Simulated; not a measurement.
Input and command of a plane-wave DFT calculation:

```yaml
crystal:
  lattice:
    - [3.0195082338, 0.0, 0.0]
    - [0.0, 3.0195082338, 0.0]
    - [0.090585247, 0.0, 3.0195082338]
  atoms:
    - { symbol: Ga, position: [0.0, 0.0, 0.0] }
    - { symbol: Ir, position: [0.5, 0.5, 0.5] }
basis:
  ecutwfc: 420
kpoints:
  mp_grid: { grid: [18, 18, 18] }
hamiltonian:
  xc: pbesol
scf:
  occupations: { method: gaussian, width: 0.1 }
output:
  forces: true
  stress: true
  eigenvalues: true
```

```bash
dft run input.yaml --threads 1 --pin off --max-ram 2560MiB --backend cpu --events-out ev --progress --plain --runs-dir out
```

Processor: Arm Neoverse V2, 1 thread, on a host shared with other jobs.

Problem. Estimate time, memory and problem size.

Solution. About 35 s on 1 thread of Arm Neoverse V2 (shared host), peak memory 0.92 GiB. It solves 19 bands at 1640 k points (the mesh reduced by symmetry) with about 519 plane waves, in 6 SCF iterations.
